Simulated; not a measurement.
**CuO (Tenorite): the effect of target pressure**

Crystal: CuO (Tenorite).

```
CELL_PARAMETERS angstrom
2.34465 -1.71340 0.00000
2.34465 1.71340 0.00000
-0.86055 0.00000 5.05944
ATOMIC_POSITIONS crystal
Cu 0.49680 0.00320 0.50000
Cu 0.00320 0.49680 0.00000
O 0.40560 0.57140 0.75370
O 0.57140 0.40560 0.25370
```

Alike in all runs:

```yaml
Program: an electronic-structure code
Task: relaxation of cell and atoms
Functional: PBEsol
Potentials_or_basis: built-in PAW
Cutoff: "420 eV (not typed: the program's choice for these potentials)"
k_mesh: 10 × 10 × 5
Occupations: fermi-dirac, width 0.05 eV
Spin: no spin polarisation
```

Each run relaxes the cell or the atoms first.

```csv
target pressure,relaxed volume (Å³/atom)
0 GPa,10.67
2 GPa,10.53
5 GPa,10.34
10 GPa,9.58
20 GPa,?
30 GPa,8.28
```

**Question.** What does the run with target pressure 20 GPa give?

**Answer.** Relaxed volume 8.79 Å³/atom.

Worked out: A parabola through the other rows of the relaxed volume, of slope -0.0704 Å³/atom per GPa there, gives 8.86 Å³/atom, against the run's 8.79.

Caveats: the plane-wave basis is chosen anew once the cell has moved, so the energies of steps on either side of that aren't comparable; the run has no spin polarisation; the PAW data sets come from PBE, with cores solved anew for the run's functional, which leaves a small shift of forces and pressure; the volume moved by over 15 % (some runs).

Run times: 6 timed runs behind this (PBEsol cell relaxation; inputs of 4 atoms) took 87 s to 4.1 min of wall time each (median 2.5 min), on 2 threads of Arm Neoverse V2. Launch command: `dft run input.yaml --threads 2 --pin off --max-ram 5632MiB --backend cpu --events-out ev --progress --plain --runs-dir out`. The hosts were shared, so the times are rough. The program was a development build.
